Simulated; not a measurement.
# SiO2: rattled cells

This session takes SiO2 and sets out to compute energies and forces of randomly disturbed cells.

Program: an electronic-structure code. Level of theory: DFT PBE, scalar-relativistic, plane waves, PAW. These are calculated values, not measurements.

1 further run of the same task is left out (set aside as unsound or not needed). Runs told in other sessions of the task aren't counted.

## 1. The system as given

Symmetry: P4_2/mnm, No. 136, tetragonal system. Conventional cell: a = 4.236 Å, b = 4.236 Å, c = 2.690 Å, α = 90.00°, β = 90.00°, γ = 90.00°. Si (site symmetry mmm) is surrounded by 6 O at 1.77 to 1.84 Å. O (site symmetry m2m) has 3 Si at 1.77 to 1.84 Å in its first shell of neighbours.

Coordinates:

```
CELL_PARAMETERS angstrom
4.23612 0.00000 0.00000
0.00000 4.23612 0.00000
0.00000 0.00000 2.69048
ATOMIC_POSITIONS crystal
Si 0.50000 0.50000 0.50000
Si 0.00000 0.00000 0.00000
O 0.69302 0.69302 0.00000
O 0.19302 0.80698 0.50000
O 0.30698 0.30698 0.00000
O 0.80698 0.19302 0.50000
```

It goes back to an entry of the Materials Project, which need not be the stable form.

This cell was relaxed beforehand with the same method: volume 8.05 Å³/atom, gap on the mesh 5.04 eV.

## 2. Zero of energy

The reference gives a free energy of -3547.0190 eV, pressure 0.00 GPa, largest force 0.000 eV/Å and gap on the mesh 5.04 eV. It was computed beforehand with the settings of the runs below.

## 3. Next: rattled cells

All atoms are moved at random with no net shift, in some cells together with a random strain.

## 4. At rms move = 0.218 Å

input.yaml

```yaml
crystal:
  lattice:
    - [4.3065689472, 0.1108867936, -0.0568281472]
    - [0.1108867936, 4.0457165323, -0.1164386664]
    - [-0.0360931727, -0.0739535091, 2.7127417654]
  atoms:
    - { symbol: Si, position: [0.5321919537, 0.4848083306, 0.4943494134] }
    - { symbol: Si, position: [-0.0557018902, -0.0605238189, -0.005030533] }
    - { symbol: O, position: [0.7040161972, 0.6613496361, 0.022825458] }
    - { symbol: O, position: [0.2051358027, 0.8168021832, 0.4848930031] }
    - { symbol: O, position: [0.2927453236, 0.3777608335, -0.0083570432] }
    - { symbol: O, position: [0.8216126132, 0.2198028355, 0.5113197016] }
basis:
  ecutwfc: 420
kpoints:
  mp_grid: { grid: [6, 6, 8] }
hamiltonian:
  xc: pbe
scf:
  occupations: { method: gaussian, width: 0.05 }
output:
  forces: true
  stress: true
  eigenvalues: true
```

On the command line:

```bash
$ dft run input.yaml --threads 2 --pin off --max-ram 5120MiB --backend cpu --events-out ev --progress --plain --runs-dir out
```

What it wrote, cut to the lines that bear on the results:

```text
Warning: RAYON_NUM_THREADS=2 ignored (pool sized by the plan → 2); use --threads N
[...]
Pseudopotentials: kind: paw
Pseudopotential: Si, paw, valence charge 4, recommended cutoff 420 eV (normal), Si.paw
Pseudopotential: O, paw, valence charge 6, recommended cutoff 420 eV (normal), O.paw
Functional definition: PBE
[...]
Crystal: 6 atoms, lattice volume = 47.187 Å³
Basis set: ecut = 420 eV, 931 PW (Γ), exchange–correlation on 60×60×40 points (8 copies of the dense FFT grid, shifted against one another)
Bands: 22, of which v1, the nominal top of the filled ones, is band 16 counted from 1 (15 counted from 0)
Symmetry: 1 space group operations
Space group: P1 (ITA 1), of the structure as read, at distance tolerance 3.6e-5 Å
k-points: 148 of 288 (time reversal used)
[...]
SCF iter   1: F=—  HF=-3543.674851 eV  |F-HF|=—  |Δ(HF+E_count)|=         —  Δρ=7.33e-3  dr2=2.33e-2  ethr=1.77e-3  ⟨swp⟩=6.2  Hψ=18535  notcnv=0  defer=3
[...]
SCF iter   6: F=-3543.670106 eV  HF=-3543.670106 eV  |F-HF|=2.36e-9  |Δ(HF+E_count)|=   1.39e-7  Δρ=6.74e-6  dr2=1.38e-8  ethr=3.13e-10  ⟨swp⟩=8.9  Hψ=15462  notcnv=0
[...]
SCF converged after 6 iterations
Free energy (F): -3543.670106 eV
[...]
E sigma→0 (E₀):  -3543.670106 eV
Fermi energy:    13.228531 eV
[...]
--- Forces (eV/Å), atoms counted from 1 ---
  atom   1  Si    -8.87088302    -0.02989073     0.52025806
  atom   2  Si     7.87738191     4.05771215     0.05626127
  atom   3  O      0.30603376     2.61270922    -0.72333315
  atom   4  O     -2.11420215     2.00600189     1.25399985
  atom   5  O      2.08245485    -3.68159389    -0.61581495
  atom   6  O      0.71924793    -4.96494779    -0.49138162
[...]
--- Stress (GPa, compression-positive) ---
       21.767146       6.344575       4.303617
        6.344568      57.553547      12.866995
        4.303610      12.866993       7.294569
  P = ⅓ Tr σ = 28.8718 GPa (288.718 kbar)
--- Band table (eV; the first three rows and the last of 148) ---
  k-point 0: bands = ["-13.0434", "-9.6165", "-8.4366", "-6.5676", "-0.6397", "2.6626", "3.5534", "3.7819", "5.3063", "6.2783", "6.4981", "7.5765", "8.6495", "9.2816", "9.8028", "11.6591", "14.7979", "15.8027", "18.5062", "18.9425", "20.5460"]
[...]
```

Run time: 2.1 s. Hardware: 2 threads of AMD EPYC 9R45 (Zen 5), shared host; peak memory 0.48 GiB.

## 5. Point rms move = 0.102 Å

input.yaml

```yaml
crystal:
  lattice:
    - [4.156514558, -0.0286135221, -0.0350945581]
    - [-0.0286135221, 4.2365423528, -0.0001436679]
    - [-0.0222895521, -9.12476e-05, 2.6699453749]
  atoms:
    - { symbol: Si, position: [0.4942734552, 0.4944013255, 0.4751693622] }
    - { symbol: Si, position: [0.0254170656, -0.0088639955, 0.0120957002] }
    - { symbol: O, position: [0.6718018948, 0.7216227412, -0.0179956746] }
    - { symbol: O, position: [0.185879329, 0.8006970521, 0.5054914218] }
    - { symbol: O, position: [0.3184909728, 0.3191026509, 0.0031199128] }
    - { symbol: O, position: [0.8041372826, 0.1730402259, 0.5221192776] }
basis:
  ecutwfc: 420
kpoints:
  mp_grid: { grid: [6, 6, 8] }
hamiltonian:
  xc: pbe
scf:
  occupations: { method: gaussian, width: 0.05 }
output:
  forces: true
  stress: true
  eigenvalues: true
```

On the command line:

```bash
$ dft run input.yaml --threads 2 --pin off --max-ram 5120MiB --backend cpu --events-out ev --progress --plain --runs-dir out
```

What it wrote, cut to the lines that bear on the results:

```text
Warning: RAYON_NUM_THREADS=2 ignored (pool sized by the plan → 2); use --threads N
[...]
[... 4 set-up lines as earlier in the session ...]
[...]
Crystal: 6 atoms, lattice volume = 47.010 Å³
Basis set: ecut = 420 eV, 921 PW (Γ), exchange–correlation on 60×60×36 points (8 copies of the dense FFT grid, shifted against one another)
Bands: 22, of which v1, the nominal top of the filled ones, is band 16 counted from 1 (15 counted from 0)
[... 2 set-up lines as earlier in the session ...]
k-points: 148 of 288 (time reversal used)
[...]
SCF iter   1: F=—  HF=-3546.171327 eV  |F-HF|=—  |Δ(HF+E_count)|=         —  Δρ=3.62e-3  dr2=2.72e-3  ethr=1.77e-3  ⟨swp⟩=6.1  Hψ=18208  notcnv=0
[...]
SCF converged after 7 iterations
Free energy (F): -3546.172252 eV
[...]
E sigma→0 (E₀):  -3546.172252 eV
Fermi energy:    13.240760 eV
[...]
--- Forces (eV/Å), atoms counted from 1 ---
  atom   1  Si     3.34017195     2.13189347     2.09013760
  atom   2  Si    -3.60760109     1.24650803    -0.36898569
  atom   3  O      0.82985533    -2.06125419     0.70513855
  atom   4  O      1.10314102    -0.75751959    -0.00673019
  atom   5  O     -2.36016385    -2.62165589    -1.38788101
  atom   6  O      0.69461948     2.06207194    -1.03165031
[...]
--- Stress (GPa, compression-positive) ---
       15.533825       4.857301       7.103498
        4.857299      10.925012       1.185098
        7.103497       1.185097      16.678604
  P = ⅓ Tr σ = 14.3791 GPa (143.791 kbar)
--- Band table (eV; the first three rows and the last of 148) ---
  k-point 0: bands = ["-12.2621", "-9.3031", "-8.1578", "-7.6719", "-0.0712", "3.7482", "3.8440", "4.6568", "4.8664", "5.3622", "6.3946", "7.6963", "8.5221", "9.2667", "9.7392", "10.6585", "15.8230", "16.8295", "18.6914", "19.1990", "21.6915"]
[...]
```

It took 2.2 s on 2 threads of AMD EPYC 9R45 (Zen 5), shared host; peak memory 0.49 GiB.

## 6. At rms move = 0.402 Å

input.yaml

```yaml
crystal:
  lattice:
    - [4.4003313114, 0.0244444619, 0.1247540033]
    - [0.0244444619, 4.3789900134, -0.0357486061]
    - [0.0792348161, -0.0227049566, 2.6870430853]
  atoms:
    - { symbol: Si, position: [0.6295655528, 0.4468231745, 0.5039717063] }
    - { symbol: Si, position: [0.0599578892, 0.006558597, -0.039907005] }
    - { symbol: O, position: [0.6543140943, 0.6970838172, -0.0590228714] }
    - { symbol: O, position: [0.1798045149, 0.8243316169, 0.6693861919] }
    - { symbol: O, position: [0.1923259664, 0.3210553608, -0.0384678922] }
    - { symbol: O, position: [0.7840319824, 0.2041474337, 0.4640398704] }
basis:
  ecutwfc: 420
kpoints:
  mp_grid: { grid: [6, 6, 8] }
hamiltonian:
  xc: pbe
scf:
  occupations: { method: gaussian, width: 0.05 }
output:
  forces: true
  stress: true
  eigenvalues: true
```

On the command line:

```bash
$ dft run input.yaml --threads 2 --pin off --max-ram 5120MiB --backend cpu --events-out ev --progress --plain --runs-dir out
```

What it wrote, cut to the lines that bear on the results:

```text
[...]
SCF converged after 6 iterations
Free energy (F): -3530.042666 eV
[...]
E sigma→0 (E₀):  -3530.042666 eV
Fermi energy:    10.188834 eV
[...]
--- Forces (eV/Å), atoms counted from 1 ---
  atom   1  Si   -21.88500084    30.08979294     0.20055498
  atom   2  Si   -19.39800208    26.10408213    29.98759798
  atom   3  O      1.25512977    -1.43023421     3.96579947
  atom   4  O     17.62003366   -29.80129986   -32.09481774
  atom   5  O      6.13767879     4.86341931     0.63418518
  atom   6  O     16.27019535   -29.82576570    -2.69325108
[...]
--- Stress (GPa, compression-positive) ---
       80.169174    -101.937409     -46.649395
     -101.937365     203.463099      89.607495
      -46.649324      89.607423      81.033798
  P = ⅓ Tr σ = 121.5554 GPa (1215.554 kbar)
--- Band table (eV; the first three rows and the last of 148) ---
  k-point 0: bands = ["-14.2230", "-11.5968", "-10.7356", "-8.5753", "-1.4410", "1.3963", "2.9102", "3.1938", "3.4318", "4.1749", "4.9825", "5.7976", "7.0032", "7.4148", "8.2744", "8.8503", "11.5274", "14.5052", "15.2695", "16.7576", "17.3758"]
[...]
```

Run time: 2.2 s. Hardware: 2 threads of AMD EPYC 9R45 (Zen 5), shared host; peak memory 0.5 GiB.

## 7. Point rms move = 0.266 Å

input.yaml

```yaml
crystal:
  lattice:
    - [4.2361165343, 0.0, 0.0]
    - [0.0, 4.2361165343, 0.0]
    - [0.0, 0.0, 2.6904781063]
  atoms:
    - { symbol: Si, position: [0.5812499445, 0.515866843, 0.5537417681] }
    - { symbol: Si, position: [-0.030655589, 0.0187147674, 0.0393251349] }
    - { symbol: O, position: [0.6358222932, 0.7168387399, -0.0836021017] }
    - { symbol: O, position: [0.1355726989, 0.7839021888, 0.4806035666] }
    - { symbol: O, position: [0.3263447284, 0.288880916, 0.0123032991] }
    - { symbol: O, position: [0.851665924, 0.1757965448, 0.497628333] }
basis:
  ecutwfc: 420
kpoints:
  mp_grid: { grid: [6, 6, 8] }
hamiltonian:
  xc: pbe
scf:
  occupations: { method: gaussian, width: 0.05 }
output:
  forces: true
  stress: true
  eigenvalues: true
```

On the command line:

```bash
$ dft run input.yaml --threads 2 --pin off --max-ram 5120MiB --backend cpu --events-out ev --progress --plain --runs-dir out
```

What it wrote, cut to the lines that bear on the results:

```text
Warning: RAYON_NUM_THREADS=2 ignored (pool sized by the plan → 2); use --threads N
[...]
[... 4 set-up lines as earlier in the session ...]
[...]
Crystal: 6 atoms, lattice volume = 48.280 Å³
Basis set: ecut = 420 eV, 961 PW (Γ), exchange–correlation on 60×60×36 points (8 copies of the dense FFT grid, shifted against one another)
Bands: 22, of which v1, the nominal top of the filled ones, is band 16 counted from 1 (15 counted from 0)
[... 2 set-up lines as earlier in the session ...]
k-points: 148 of 288 (time reversal used)
[...]
SCF converged after 6 iterations
Free energy (F): -3539.273320 eV
[...]
E sigma→0 (E₀):  -3539.273320 eV
Fermi energy:    12.187548 eV
[...]
--- Forces (eV/Å), atoms counted from 1 ---
  atom   1  Si   -11.40099296   -18.32198227   -19.44070424
  atom   2  Si     9.12953920    -6.20219685    -6.73403768
  atom   3  O      7.02556449    16.16537987    20.32934123
  atom   4  O      0.55531572    -1.30039456     0.56314815
  atom   5  O      1.93036730     0.47530380    -0.15198582
  atom   6  O     -7.23981211     9.18391188     5.43421039
[...]
--- Stress (GPa, compression-positive) ---
        6.442377     -10.031703       2.281763
      -10.031714      72.187460      57.611704
        2.281742      57.611725      84.282327
  P = ⅓ Tr σ = 54.3041 GPa (543.041 kbar)
--- Band table (eV; the first three rows and the last of 148) ---
  k-point 0: bands = ["-13.7073", "-11.6812", "-7.5351", "-7.0028", "-0.2203", "2.0123", "2.4442", "2.7823", "4.0917", "4.1600", "6.3166", "8.4658", "8.5019", "9.3537", "9.7859", "10.7553", "13.6198", "14.9472", "18.1025", "18.6169", "20.4010"]
[...]
```

Run time: 2.1 s. Hardware: 2 threads of AMD EPYC 9R45 (Zen 5), shared host; peak memory 0.49 GiB.

## 8. All points together

Collected from the runs (energy zero: the undisturbed cell):

```csv
rms move (Å),ΔE (meV/atom),largest force (eV/Å),shortest distance (Å),pressure (GPa),gap on the mesh (eV)
0.000,0.0,0.00,1.77,0.0,5.04
0.102,141.1,4.48,1.62,14.4,5.16
0.218,558.1,8.89,1.58,28.9,3.14
0.266,1290.9,29.05,1.31,54.3,2.86
0.402,2829.4,47.21,1.20,121.6,2.68
```

## 9. What came out

| quantity | value |
| --- | --- |
| costliest cell | 2829.4 meV/atom at an rms move of 0.402 Å |

**Reading.** The cost runs from 141.1 to 2829.4 meV/atom. Energy over the square of the rms move lies between 11.7 and 18.3 eV/Å² per atom; a harmonic solid under isotropic random moves would keep it roughly constant, while strain and close contacts change it. The gap on the mesh stays between 2.68 and 5.16 eV. Where forces pass 15 eV/Å atoms stand far too close, the PAW spheres overlap strongly and those numbers are rough.
